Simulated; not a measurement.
# Point defect: Fe on an Al site in AlN

These are results of DFT r2SCAN, scalar-relativistic, plane waves, PAW, not measurements. Run with 500 eV cutoff, 2×2×2 k-mesh, shifted by half a step, Gaussian smearing of 0.01 eV, collinear spin.

Host crystal, relaxed:

```yaml
crystal:
  lattice:
    - [3.10670, 0.00000, 0.00000]
    - [-1.55335, 2.69048, 0.00000]
    - [0.00000, 0.00000, 4.97857]
  atoms:
    - { symbol: Al, position: [0.66667, 0.33333, 0.49920] }
    - { symbol: Al, position: [0.33333, 0.66667, 0.99920] }
    - { symbol: N, position: [0.66667, 0.33333, 0.88080] }
    - { symbol: N, position: [0.33333, 0.66667, 0.38080] }
```

Supercell of 36 atoms, rows in host cell vectors: -1 1 -1; 2 1 -1; -1 -2 -1. Atoms relax at the host's cell from a start displaced at random by 0.06 Å near the defect, so other minima may exist. The cell is small, so energies carry finite-size errors of tenths of an eV. The host's Kohn–Sham gap is 4.88 eV. Atoms are taken from and returned to the elements' standard states. Charged cells are corrected for image charges with the computed static dielectric tensor (mean 8.2) and aligned with the host's potential at far atoms (alignment terms reach 0.29 eV). No band-filling term is added, and the Fermi level counts from the host's valence band top.

With moments and this functional the run may sit in a state above the lowest one.

Defect: Fe on an Al site set at (0.667, 0.333, 0.499) of the host cell. Before relaxation its nearest neighbours are 3 N at 1.89 Å, 1 N at 1.90 Å.

| charge | E_f at the valence band top (eV) | over the neutral state (eV) | moment (μB) | largest move (Å) | atoms near the site |
| --- | --- | --- | --- | --- | --- |
| 0 | 3.61 | 0.00 | 5.00 | 0.07 | 3 N at 1.95 Å, 1 N at 1.97 Å |
| -1 | 6.76 | 3.16 | 4.00 | 0.17 | 1 N at 2.00 Å, 2 N at 2.02 Å, 1 N at 2.06 Å |

Among the charges computed the stable one is 0 at the valence band top, changing to -1 at 3.16 eV.

Cost: 3 runs of about 67 core-minutes in all, on AMD EPYC (Zen 3) (shared hosts).